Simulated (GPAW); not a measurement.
# SiC (Moissanite) (P6_3mc) in GPAW: settings compared, part 2 of 2

GPAW 26.7.0. The steps go on from the part before.

**5. Relaxation of cell and atoms, PBEsol+D3(BJ)+ATM**

run.py

```python
from ase import Atoms
from ase.calculators.mixing import SumCalculator
from ase.filters import FrechetCellFilter
from ase.io import write
from ase.optimize import BFGS
from dftd3.ase import DFTD3
from gpaw import GPAW, PW, setup_paths

setup_paths.insert(0, '.')

atoms = Atoms(['Si', 'Si', 'C', 'C'],
              cell=[[3.076, 0.0, 0.0],
                    [-1.538, 2.663894142, 0.0],
                    [0.0, 0.0, 5.048]],
              scaled_positions=[[0.6666666667, 0.3333333333, 0.5],
                                [0.3333333333, 0.6666666667, 0.0],
                                [0.6666666667, 0.3333333333, 0.885],
                                [0.3333333333, 0.6666666667, 0.385]],
              pbc=True)

calc = GPAW(mode=PW(800),
            xc='PBEsol',
            kpts={'size': (7, 7, 4), 'gamma': True},
            occupations={'name': 'fermi-dirac', 'width': 0.05},
            nbands=18,
            convergence={'density': 1e-05, 'forces': 0.0001},
            maxiter=150,
            txt='gpaw.txt')
atoms.calc = SumCalculator([calc, DFTD3(damping='d3bj', params_tweaks=dict(method='pbesol', atm=True))])
opt = BFGS(FrechetCellFilter(atoms), trajectory='relax.traj', logfile='-')
done = opt.run(fmax=0.02, steps=60)
calc.write('gs.gpw')
write('result.traj', atoms)
print('Converged:', done)
print('Cell:', atoms.cell.cellpar().round(4))
print('Volume:', round(atoms.get_volume(), 4))
print(atoms.get_scaled_positions().round(5))
```

Command:

```console
> gpaw-setup -f PBEsol C Si
> OMP_NUM_THREADS=1 python run.py
```

It converged, with:

```
Free energy                            : -32.6112 eV
Relaxed volume                         : 10.25 Å³/atom
Relaxed cell                           : a = 3.067 Å, b = 3.067 Å, c = 5.030 Å, α = 90.00°, β = 90.00°, γ = 120.00°
Space group after relaxing (to 0.05 Å) : P6_3mc (No. 186)
Energy gained by relaxing              : 9.6 meV/atom
Ionic steps                            : 7
Pressure after relaxing                : 0.0 GPa
Largest force after relaxing           : 0.008 eV/Å
Band gap on the k mesh                 : 2.42 eV, indirect (least direct gap 3.92 eV)
Dispersion energy per atom             : -0.226 eV
```

Forces in eV/Å, atoms in the order of the input:
```
Si   0.000  0.000  0.008
Si   0.000  0.000  0.008
C    0.000  0.000 -0.008
C    0.000  0.000 -0.008
```

Stress tensor (GPa, compression positive):
```
-0.01  0.00  0.00
 0.00 -0.01  0.00
 0.00  0.00  0.12
```

Step by step:
| step | energy change (eV) | largest force (eV/Å) | pressure (GPa) | volume (Å³) |
| --- | --- | --- | --- | --- |
| 1 | 0.0000 | 0.7581 | -1.77 | 41.36 |
| 2 | -0.0268 | 0.4153 | -1.71 | 41.31 |
| 3 | -0.0375 | 0.0612 | -1.21 | 41.20 |
| 4 | -0.0379 | 0.0069 | -1.07 | 41.18 |
| 5 | -0.0382 | 0.0247 | -0.67 | 41.11 |
| 6 | -0.0384 | 0.0250 | -0.12 | 41.01 |
| 7 | -0.0384 | 0.0084 | 0.04 | 40.98 |

Final structure:
```
CELL_PARAMETERS angstrom
3.06705 0.00000 0.00000
-1.53353 2.65614 0.00000
0.00000 0.00000 5.03044
ATOMIC_POSITIONS crystal
Si 0.66667 0.33333 0.50453
Si 0.33333 0.66667 0.00453
C 0.66667 0.33333 0.88047
C 0.33333 0.66667 0.38047
```

Levels at points of the mesh, in eV from the valence-band top:
| k point | band 4 | band 5 | band 6 | band 7 | band 8 | band 9 | band 10 | band 11 | band 12 | band 13 |
| --- | --- | --- | --- | --- | --- | --- | --- | --- | --- | --- |
| (0.00, 0.00, 0.00) | -1.33 | -1.33 | -0.11 | 0.00 | 0.00 | 4.81 | 6.28 | 6.64 | 6.64 | 7.76 |
| (0.00, 0.00, 0.50) | -4.48 | -0.72 | -0.72 | -0.72 | -0.72 | 5.91 | 5.91 | 7.32 | 7.32 | 7.32 |

Caveat: the real-space grid changes only in steps as the cell moves; an odd mesh through Γ misses points on the zone boundary, where band edges often lie.

**6. Relaxation of cell and atoms, PBEsol+D4**

run.py: that of step 5 with these lines changed.

```diff
@@ -5,3 +5,3 @@
 from ase.optimize import BFGS
-from dftd3.ase import DFTD3
+from dftd4.ase import DFTD4
 from gpaw import GPAW, PW, setup_paths
@@ -28,3 +28,3 @@
             txt='gpaw.txt')
-atoms.calc = SumCalculator([calc, DFTD3(damping='d3bj', params_tweaks=dict(method='pbesol', atm=True))])
+atoms.calc = SumCalculator([calc, DFTD4(method='pbesol')])
 opt = BFGS(FrechetCellFilter(atoms), trajectory='relax.traj', logfile='-')
```

Potentials or basis: PAW data sets generated in the run's folder for this functional, pw.

Command:

```console
> gpaw-setup -f PBEsol C Si
> OMP_NUM_THREADS=1 python run.py
```

Results (log left out):

* Free energy: -32.4588 eV
* Relaxed volume: 10.29 Å³/atom
* Relaxed cell: a = 3.071 Å, b = 3.071 Å, c = 5.037 Å, α = 90.00°, β = 90.00°, γ = 120.00°
* Space group after relaxing (to 0.05 Å): P6_3mc (No. 186)
* Energy gained by relaxing: 9.2 meV/atom
* Ionic steps: 6
* Pressure after relaxing: -0.1 GPa
* Largest force after relaxing: 0.019 eV/Å
* Band gap on the k mesh: 2.43 eV, indirect (least direct gap 3.92 eV)
* Dispersion energy per atom: -0.187 eV

Forces in eV/Å, atoms in the order of the input:
```
Si   0.000  0.000  0.019
Si   0.000  0.000  0.019
C    0.000  0.000 -0.019
C    0.000  0.000 -0.019
```

Stress tensor (GPa, compression positive):
```
-0.10  0.00  0.00
 0.00 -0.10  0.00
 0.00  0.00  0.04
```

Step by step:
| step | energy change (eV) | largest force (eV/Å) | pressure (GPa) | volume (Å³) |
| --- | --- | --- | --- | --- |
| 1 | 0.0000 | 0.7505 | -0.96 | 41.36 |
| 2 | -0.0260 | 0.4144 | -1.02 | 41.34 |
| 3 | -0.0362 | 0.0534 | -0.77 | 41.27 |
| 4 | -0.0364 | 0.0013 | -0.68 | 41.26 |
| 5 | -0.0366 | 0.0157 | -0.50 | 41.22 |
| 6 | -0.0366 | 0.0187 | -0.06 | 41.14 |

Final structure:
```
Si C
1.0
     3.07123    0.00000    0.00000
    -1.53561    2.65976    0.00000
     0.00000    0.00000    5.03666
Si C
2 2
Direct
  0.66667 0.33333 0.50446
  0.33333 0.66667 0.00446
  0.66667 0.33333 0.88054
  0.33333 0.66667 0.38054
```

Levels at points of the mesh, in eV from the valence-band top:
```
           k point  band 5  band 6  band 7  band 8  band 9  band 10  band 11  band 12
(0.00, 0.00, 0.00)   -1.33   -0.10    0.00    0.00    4.78     6.25     6.61     6.61
(0.00, 0.00, 0.50)   -0.72   -0.72   -0.72   -0.72    5.87     5.87     7.29     7.29
```

Caveat: the real-space grid changes only in steps as the cell moves; an odd mesh through Γ misses points on the zone boundary, where band edges often lie.

**7. Overview**

```tsv
level	gap on the mesh (eV)	pressure (GPa)	relaxed volume (Å³/atom)	largest force (eV/Å)
PBEsol	2.45	0.0	10.39	0.02
PBEsol+D3	2.43	0.0	10.32	0.01
PBEsol+D3(BJ)	2.42	0.0	10.22	0.01
PBEsol+D3(BJ)+ATM	2.42	0.0	10.25	0.01
PBEsol+D4	2.43	-0.1	10.29	0.02
```

Alike in all rows: task relaxation of cell and atoms; potentials or basis PAW data sets generated in the run's folder for this functional, pw; no spin polarisation; cell relaxed; k mesh 7 × 7 × 4; cutoff (eV) 800; smearing fermi-dirac 0.05 eV.

Caveats: the real-space grid changes only in steps as the cell moves; an odd mesh through Γ misses points on the zone boundary, where band edges often lie.

Total energies depend on the potentials used, so only differences within one code and one set of settings carry meaning.
